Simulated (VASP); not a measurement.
# MgSe (Fm-3m) in VASP: settings compared

Aim: see how the results for MgSe move with the level of theory and the settings. Levels: PBE, HSE03+TS-HI. Tasks: single point.

All numbers are computed with VASP 6.6.1; they aren't measurements. Logs are shortened: lines on timing, memory, paths and dates and some standing lists are left out, and cuts for length are marked.

## 1. Starting point

The structure is cubic, space group Fm-3m (No. 225). Conventional cell: a = 5.451 Å, b = 5.451 Å, c = 5.451 Å, α = 90.00°, β = 90.00°, γ = 90.00°. Se (site symmetry m-3m) has 6 Mg at 2.73 Å as nearest neighbours. Around Mg (site symmetry m-3m) lie 6 Se at 2.73 Å.

## 2. Single point, PBE

Input file run.py:

```python
from ase.calculators.vasp import Vasp
from ase.dft.bandgap import bandgap
from ase.io import read

atoms = read('MgSe.cif', primitive_cell=True, subtrans_included=False)
calc = Vasp(
    directory='calc',
    xc='pbe',
    pp='PBE',
    setups='recommended',
    prec='Accurate',
    encut=520,
    ediff=1e-06,
    ismear=0,
    sigma=0.1,
    lreal=False,
    lasph=True,
    nelm=80,
    algo='Normal',
    isif=2,
    lwave=False,
    lcharg=True,
    lelf=True,
    lvhar=True,
    kpts=[8, 8, 8],
    gamma=True,
)
atoms.calc = calc

print('energy (eV):', atoms.get_potential_energy())
print('free energy (eV):', atoms.get_potential_energy(force_consistent=True))
print('forces (eV/A):')
print(atoms.get_forces())
print('stress (eV/A^3, Voigt):', atoms.get_stress())
print('Fermi level (eV):', calc.get_fermi_level())
gap, top, bottom = bandgap(calc)
print('band gap (eV):', gap, 'from (spin, k, band)', top, 'to', bottom)
```

Input file MgSe.cif:

```cif
data_MgSe
_cell_length_a 5.45100000
_cell_length_b 5.45100000
_cell_length_c 5.45100000
_cell_angle_alpha 90.00000000
_cell_angle_beta 90.00000000
_cell_angle_gamma 90.00000000
_space_group_name_H-M_alt 'Fm-3m'
_space_group_name_Hall '-F 4 2 3'
_space_group_IT_number 225
loop_
_space_group_symop_operation_xyz
'x,y,z'
'-x,-y,-z'
'-y,x,z'
'y,-x,-z'
'-x,-y,z'
'x,y,-z'
'y,-x,z'
'-y,x,-z'
'x,-y,-z'
'-x,y,z'
'-y,-x,-z'
'y,x,z'
'-x,y,-z'
'x,-y,z'
'y,x,-z'
'-y,-x,z'
'z,x,y'
'-z,-x,-y'
'z,-y,x'
'-z,y,-x'
'z,-x,-y'
'-z,x,y'
'z,y,-x'
'-z,-y,x'
'-z,x,-y'
'z,-x,y'
'-z,-y,-x'
'z,y,x'
'-z,-x,y'
'z,x,-y'
'-z,y,x'
'z,-y,-x'
'y,z,x'
'-y,-z,-x'
'x,z,-y'
'-x,-z,y'
'-y,z,-x'
'y,-z,x'
'-x,z,y'
'x,-z,-y'
'-y,-z,x'
'y,z,-x'
'-x,-z,-y'
'x,z,y'
'y,-z,-x'
'-y,z,x'
'x,-z,y'
'-x,z,-y'
'x,y+1/2,z+1/2'
'-x,-y+1/2,-z+1/2'
'-y,x+1/2,z+1/2'
[... 62 lines left out ...]
'-z+1/2,-x,-y+1/2'
'z+1/2,-y,x+1/2'
'-z+1/2,y,-x+1/2'
'z+1/2,-x,-y+1/2'
'-z+1/2,x,y+1/2'
'z+1/2,y,-x+1/2'
'-z+1/2,-y,x+1/2'
'-z+1/2,x,-y+1/2'
'z+1/2,-x,y+1/2'
'-z+1/2,-y,-x+1/2'
'z+1/2,y,x+1/2'
'-z+1/2,-x,y+1/2'
'z+1/2,x,-y+1/2'
'-z+1/2,y,x+1/2'
'z+1/2,-y,-x+1/2'
'y+1/2,z,x+1/2'
'-y+1/2,-z,-x+1/2'
'x+1/2,z,-y+1/2'
'-x+1/2,-z,y+1/2'
'-y+1/2,z,-x+1/2'
'y+1/2,-z,x+1/2'
'-x+1/2,z,y+1/2'
'x+1/2,-z,-y+1/2'
'-y+1/2,-z,x+1/2'
'y+1/2,z,-x+1/2'
'-x+1/2,-z,-y+1/2'
'x+1/2,z,y+1/2'
'y+1/2,-z,-x+1/2'
'-y+1/2,z,x+1/2'
'x+1/2,-z,y+1/2'
'-x+1/2,z,-y+1/2'
'x+1/2,y+1/2,z'
'-x+1/2,-y+1/2,-z'
'-y+1/2,x+1/2,z'
'y+1/2,-x+1/2,-z'
'-x+1/2,-y+1/2,z'
'x+1/2,y+1/2,-z'
'y+1/2,-x+1/2,z'
'-y+1/2,x+1/2,-z'
'x+1/2,-y+1/2,-z'
'-x+1/2,y+1/2,z'
'-y+1/2,-x+1/2,-z'
'y+1/2,x+1/2,z'
'-x+1/2,y+1/2,-z'
'x+1/2,-y+1/2,z'
'y+1/2,x+1/2,-z'
'-y+1/2,-x+1/2,z'
'z+1/2,x+1/2,y'
'-z+1/2,-x+1/2,-y'
'z+1/2,-y+1/2,x'
'-z+1/2,y+1/2,-x'
'z+1/2,-x+1/2,-y'
'-z+1/2,x+1/2,y'
'z+1/2,y+1/2,-x'
'-z+1/2,-y+1/2,x'
'-z+1/2,x+1/2,-y'
'z+1/2,-x+1/2,y'
'-z+1/2,-y+1/2,-x'
'z+1/2,y+1/2,x'
'-z+1/2,-x+1/2,y'
'z+1/2,x+1/2,-y'
'-z+1/2,y+1/2,x'
'z+1/2,-y+1/2,-x'
'y+1/2,z+1/2,x'
'-y+1/2,-z+1/2,-x'
'x+1/2,z+1/2,-y'
'-x+1/2,-z+1/2,y'
'-y+1/2,z+1/2,-x'
'y+1/2,-z+1/2,x'
'-x+1/2,z+1/2,y'
'x+1/2,-z+1/2,-y'
'-y+1/2,-z+1/2,x'
'y+1/2,z+1/2,-x'
'-x+1/2,-z+1/2,-y'
'x+1/2,z+1/2,y'
'y+1/2,-z+1/2,-x'
'-y+1/2,z+1/2,x'
'x+1/2,-z+1/2,y'
'-x+1/2,z+1/2,-y'
loop_
_atom_site_label
_atom_site_type_symbol
_atom_site_symmetry_multiplicity
_atom_site_Wyckoff_symbol
_atom_site_fract_x
_atom_site_fract_y
_atom_site_fract_z
_atom_site_occupancy
Se1 Se 4 b 0.5000000000 0.0000000000 0.0000000000 1
Mg1 Mg 4 a 0.0000000000 0.0000000000 0.0000000000 1
```

Potentials or basis: VASP PAW PBE potentials, release 64 (Se, Mg).

The run is started by

```
python run.py
```

What it wrote:

```text
energy (eV): -7.4834322
free energy (eV): -7.4834322
forces (eV/A):
[[-0. -0.  0.]
 [ 0.  0. -0.]]
stress (eV/A^3, Voigt): [-0.0119288 -0.0119288 -0.0119288  0.         0.        -0.       ]
Fermi level (eV): 3.67962782
band gap (eV): 1.8020999999999998 from (spin, k, band) (0, np.int64(0), np.int64(3)) to (0, np.int64(20), np.int64(4))
```

OUTCAR:

```text
ENCUT = 520.000000
   EDIFF = 1.00e-06
   GGA = PE
   PREC = Accurate
   ISIF = 2
   ISMEAR = 0
   NELM = 80
   LASPH = .TRUE.
   LREAL = .FALSE.

 ion  position               nearest neighbor table
   1  0.500  0.500  0.500-   2 2.73   2 2.73   2 2.73   2 2.73   2 2.73   2 2.73
   2  0.000  0.000  0.000-   1 2.73   1 2.73   1 2.73   1 2.73   1 2.73   1 2.73

  LATTYP: Found a face centered cubic cell.
 ALAT       =     5.4510000000

  Lattice vectors:

 A1 = (   0.0000000000,   2.7255000000,   2.7255000000)
 A2 = (   2.7255000000,   0.0000000000,   2.7255000000)
 A3 = (   2.7255000000,   2.7255000000,   0.0000000000)

Analysis of symmetry for initial positions (statically):
=====================================================================
 Subroutine PRICEL returns:
 Original cell was already a primitive cell.

 Routine SETGRP: Setting up the symmetry group for a
 face centered cubic supercell.

 Subroutine GETGRP returns: Found 48 space group operations
 (whereof 48 operations were pure point group operations)
 out of a pool of 48 trial point group operations.

The static configuration has the point symmetry O_h .

Analysis of symmetry for dynamics (positions and initial velocities):
=====================================================================
 Subroutine PRICEL returns:
 Original cell was already a primitive cell.

 Routine SETGRP: Setting up the symmetry group for a
 face centered cubic supercell.

 Subroutine GETGRP returns: Found 48 space group operations
 (whereof 48 operations were pure point group operations)
 out of a pool of 48 trial point group operations.

The dynamic configuration has the point symmetry O_h .

 Subroutine INISYM returns: Found 48 space group operations
 (whereof 48 operations are pure point group operations),
 and found     1 'primitive' translations

----------------------------------------------------------------------------------------

                                     Primitive cell

  volume of cell :      40.4919

  direct lattice vectors                    reciprocal lattice vectors
     0.000000000  2.725500000  2.725500000    -0.183452578  0.183452578  0.183452578
     2.725500000  0.000000000  2.725500000     0.183452578 -0.183452578  0.183452578
     2.725500000  2.725500000  0.000000000     0.183452578  0.183452578 -0.183452578

  length of vectors
     3.854439064  3.854439064  3.854439064     0.317749185  0.317749185  0.317749185

  position of ions in fractional coordinates (direct lattice)
     0.500000000  0.500000000  0.500000000
     0.000000000  0.000000000  0.000000000

[... 85 lines left out ...]
   TEBEG  =    0.0;   TEEND  =   0.0 temperature during run
   PSTRESS=    0.0 pullay stress
   NELECT =       8.0000    total number of electrons
   NUPDOWN=      -1.0000    fix difference up-down
   EMIN   =  10.00;   EMAX   =-10.00  energy-range for DOS
   EFERMI =   0.00;   METHOD = LEGACY
   ISMEAR =     0;   SIGMA  =   0.10  broadening in eV -4-tet -1-fermi 0-gaus
   EFERMI_NEDOS =   21; number of points for ismear=-14 and -15
   IALGO  =     38    algorithm
   IMIX   =      4    mixing-type and parameters
     AMIX     =   0.40;   BMIX     =  1.00
     AMIX_MAG =   1.60;   BMIX_MAG =  1.00
  volume/ion in A,a.u.               =      20.25       136.63
  Fermi-wavevector in a.u.,A,eV,Ry     =   0.953488  1.801831 12.369596  0.909140
  Thomas-Fermi vector in A             =   2.082148
   LORBIT       =      0    0 simple, 1 ext, 2 COOP (PROOUT), +10 PAW based schemes
   GGA     = PE    functional components
   LHFCALC =     F    Hartree Fock is set to
   AEXX    =    0.0000 exact exchange contribution
   IVDW    =     0    specifies the selected vdW correction
   LEPSILON=     F    determine dielectric tensor
   LRPA    =     F    only Hartree local field effects (RPA)
 non-spin polarized calculation
 Gauss-broadening in eV      SIGMA  =   0.10
  energy-cutoff  :      520.00
  volume of cell :       40.49
 maximum number of plane-waves:      1106
 NGX is ok and might be reduce to    30
   NGX = 15   NGY = 15   NGZ = 15

 number of electron       8.0000001 magnetization

 Free energy of the ion-electron system (eV)
  ---------------------------------------------------
  ext. energy  EPLUGINS =         0.00000000
  ---------------------------------------------------
  free energy    TOTEN  =        -7.48343220 eV

  energy without entropy =       -7.48343220  energy(sigma->0) =       -7.48343220

 E-fermi :   3.6796     XC(G=0):  -9.4896

 val. band max:        3.2283566559   @ k =   0.0000   0.0000   0.0000
 cond. band min:       5.0304557795   @ k =   0.5000   0.5000   0.0000
 fundamental gap:      1.8020991237
 Fermi energy:         3.6796278246

 k-point     1 :       0.0000    0.0000    0.0000
  band No.  band energies     occupation
      1      -9.7159      2.00000
      2       3.2284      2.00000
      3       3.2284      2.00000
      4       3.2284      2.00000
      5       5.8256      0.00000
      6      10.6400      0.00000
      7      10.6400      0.00000
      8      10.6400      0.00000
[... 243 lines left out ...]
 k-point    24 :      -0.3750    0.2500    0.1250
  band No.  band energies     occupation
      1      -8.4246      2.00000
      2      -1.2045      2.00000
      3       0.9997      2.00000
      4       2.0121      2.00000
      5       7.9702      0.00000
      6       8.6509      0.00000
      7      10.9891      0.00000
      8      12.3047      0.00000

 [... further k-points ...]

------------------------ aborting loop because EDIFF is reached ----------------------------------------

  FORCE on cell =-STRESS in cart. coord.  units (eV):
  Direction    XX          YY          ZZ          XY          YZ          ZX
  --------------------------------------------------------------------------------------
  -------------------------------------------------------------------------------------
  Total        0.4830199      0.4830199      0.4830199      0.0000000      0.0000000     -0.0000000
  in kB       19.1120392     19.1120392     19.1120392      0.0000000      0.0000000     -0.0000000
  external PRESSURE =      19.1120392 kB  Pullay stress =       0.0000000 kB

 VOLUME and BASIS-vectors are now :
 -----------------------------------------------------------------------------
  energy-cutoff  :      520.00
  volume of cell :       40.49
      direct lattice vectors                 reciprocal lattice vectors
     0.000000000  2.725500000  2.725500000    -0.183452578  0.183452578  0.183452578
     2.725500000  0.000000000  2.725500000     0.183452578 -0.183452578  0.183452578
     2.725500000  2.725500000  0.000000000     0.183452578  0.183452578 -0.183452578

 POSITION                                       TOTAL-FORCE (eV/Angst)
 -----------------------------------------------------------------------------------
      2.72550      2.72550      2.72550        -0.000000     -0.000000      0.000000
      0.00000      0.00000      0.00000         0.000000      0.000000     -0.000000
 -----------------------------------------------------------------------------------
    total drift:                               -0.000000     -0.000000      0.000000

  FREE ENERGIE OF THE ION-ELECTRON SYSTEM (eV)
  ---------------------------------------------------
  free  energy   TOTEN  =        -7.4834322027 eV

  energy  without entropy=       -7.4834322027  energy(sigma->0) =       -7.48343220
```

INCAR:

```text
ENCUT = 520.000000
SIGMA = 0.100000
EDIFF = 1.00e-06
ALGO = Normal
GGA = PE
PREC = Accurate
ISIF = 2
ISMEAR = 0
NELM = 80
LASPH = .TRUE.
LCHARG = .TRUE.
LELF = .TRUE.
LVHAR = .TRUE.
LWAVE = .FALSE.
LREAL = .FALSE.
```

It took 34 s on 1 thread of AMD EPYC, shared host; peak memory 0.14 GiB.

Results:

```
Free energy            : -7.4834 eV
Pressure               : 1.9 GPa
Band gap on the k mesh : 1.80 eV, indirect (least direct gap 2.60 eV)
```

Levels at points of the mesh, in eV from the valence-band top:
```tsv
k point	band 2	band 3	band 4	band 5	band 6	band 7
(0.00, 0.00, 0.00)	0.00	0.00	0.00	2.60	7.41	7.41
(0.50, 0.00, 0.00)	-4.95	-0.58	-0.58	3.83	6.10	6.10
(0.50, 0.50, 0.00)	-4.27	-1.79	-1.79	1.80	3.96	11.75
```

A k mesh can miss the band edges.

## 3. Single point, HSE03+TS-HI (volume scaled by 0.96)

Input file POSCAR:

```
MgSe
1.0
    0.0000000000      2.6886644034      2.6886644034
    2.6886644034      0.0000000000      2.6886644034
    2.6886644034      2.6886644034      0.0000000000
Se Mg
1 1
Direct
    0.5000000000      0.5000000000      0.5000000000
    0.0000000000      0.0000000000      0.0000000000
```

Input file INCAR.step1:

```
ALGO = Normal ; EDIFF = 1E-5
ENCUT = 520 ; GGA = PE
ISIF = 2 ; ISMEAR = -1
LASPH = T ; LCHARG = F
LREAL = F ; LWAVE = T
NBANDS = 11 ; NELM = 100
PREC = Accurate ; SIGMA = 0.02
```

Input file INCAR.step2:

```
ALGO = Normal ; EDIFF = 1E-6
ENCUT = 520 ; GGA = PE
HFSCREEN = 0.3 ; ISIF = 2
ISMEAR = -1 ; ISTART = 1
IVDW = 21 ; LASPH = T
LCHARG = F ; LHFCALC = T
LREAL = F ; LWAVE = F
NBANDS = 11 ; NELM = 100
PREC = Accurate ; PRECFOCK = Normal
SIGMA = 0.02
```

Input file KPOINTS:

```
k-points
0
Gamma
  4 4 4
```

Potentials or basis: VASP PAW PBE potentials, release 64 (Se, Mg).

The run is started by

```
cat potpaw_PBE.64/Se/POTCAR potpaw_PBE.64/Mg/POTCAR > POTCAR
cp INCAR.step1 INCAR
mpirun -np 1 vasp_std > vasp.out
cp INCAR.step2 INCAR
mpirun -np 1 vasp_std > vasp.out
```

It took 5.5 min on 1 thread of AMD EPYC, shared host; peak memory 0.24 GiB.

It converged, with:

| Item | Value |
| --- | --- |
| Free energy | -8.8398 eV |
| Pressure | 1.7 GPa |
| Band gap on the k mesh | 2.52 eV, indirect (least direct gap 3.72 eV) |
| Hirshfeld charges | Se -0.25; Mg +0.25 e |
| Dispersion energy per atom | -0.183 eV |

Levels at points of the mesh, in eV from the valence-band top:
| k point | band 2 | band 3 | band 4 | band 5 | band 6 | band 7 |
| --- | --- | --- | --- | --- | --- | --- |
| (0.00, 0.00, 0.00) | 0.00 | 0.00 | 0.00 | 3.72 | 8.20 | 8.20 |
| (0.50, 0.00, 0.00) | -5.56 | -0.68 | -0.68 | 4.61 | 6.94 | 6.94 |
| (0.50, 0.50, 0.00) | -4.83 | -2.03 | -2.03 | 2.52 | 4.48 | 13.33 |

Caveat: the k mesh is coarse (spacing up to 0.51 Å⁻¹), so the values aren't converged, least of all with exact exchange; the PAW data sets were made with another functional, which shifts forces and pressure a little. A k mesh can miss the band edges.

## 4. Single point, PBE

Input file INCAR:

```
PREC = Accurate
ENCUT = 400
EDIFF = 1E-7
ISMEAR = 0
SIGMA = 0.02
LREAL = False
LASPH = True
NELM = 80
ALGO = Normal
ISIF = 2
LWAVE = False
LCHARG = True
GGA = PE
LELF = True
LVHAR = True
NBANDS = 11
```

Input file KPOINTS:

```
Automatic mesh
0
Gamma
  4 4 4
```

Input file POSCAR:

```
MgSe
1.0
    0.0000000000      2.7255000000      2.7255000000
    2.7255000000      0.0000000000      2.7255000000
    2.7255000000      2.7255000000      0.0000000000
Se Mg
1 1
Direct
    0.5000000000      0.5000000000      0.5000000000
    0.0000000000      0.0000000000      0.0000000000
```

Potentials or basis: VASP PAW PBE potentials, release 64 (Se_GW, Mg_GW).

The run is started by

```
cat potpaw_PBE.64/Se_GW/POTCAR potpaw_PBE.64/Mg_GW/POTCAR > POTCAR
mpirun -np 1 vasp_std > vasp.out
```

Wall time 4.2 s (1 thread of Intel Xeon Platinum 8488C (Sapphire Rapids), shared host); peak memory 0.15 GiB.

Results (log left out):

```yaml
Free_energy: -7.4153 eV
Pressure: 2.3 GPa
Band_gap_on_the_k_mesh: 1.77 eV, indirect (least direct gap 2.57 eV)
```

Levels at points of the mesh, in eV from the valence-band top:
```tsv
k point	band 2	band 3	band 4	band 5	band 6	band 7
(0.00, 0.00, 0.00)	0.00	0.00	0.00	2.57	7.39	7.39
(0.50, 0.00, 0.00)	-4.97	-0.58	-0.58	3.80	6.07	6.07
(0.50, 0.50, 0.00)	-4.28	-1.79	-1.79	1.77	3.94	11.74
```

Caveat: the k mesh is coarse (spacing up to 0.50 Å⁻¹), so the values aren't converged. A hybrid or GW would open this gap; PBE tends to underestimate it.

## 5. Summary

| level | potentials or basis | cell | k mesh | cutoff (eV) | smearing | grid for exact exchange (PRECFOCK) | other keys | mesh quality | gap on the mesh (eV) | pressure (GPa) |
| --- | --- | --- | --- | --- | --- | --- | --- | --- | --- | --- |
| PBE | VASP PAW PBE potentials, release 64 (Se, Mg) | as given | 8 × 8 × 8 | 520 | gaussian 0.1 eV | - | - | not flagged | 1.80 | 1.9 |
| HSE03+TS-HI | VASP PAW PBE potentials, release 64 (Se, Mg) | volume scaled by 0.96 | 4 × 4 × 4 | 520 | fermi-dirac 0.02 eV | Normal | ISMEAR = -1; SIGMA = 0.02 | coarse | 2.52 | 1.7 |
| PBE | VASP PAW PBE potentials, release 64 (Se_GW, Mg_GW) | as given | 4 × 4 × 4 | 400 | gaussian 0.02 eV | - | - | coarse | 1.77 | 2.3 |

Alike in all rows: task single point; no spin polarisation.

Caveats: some runs use coarse meshes; the PAW data sets were made with another functional, which shifts forces and pressure a little (some runs).

Absolute energies hang on the potentials; compare differences alone.
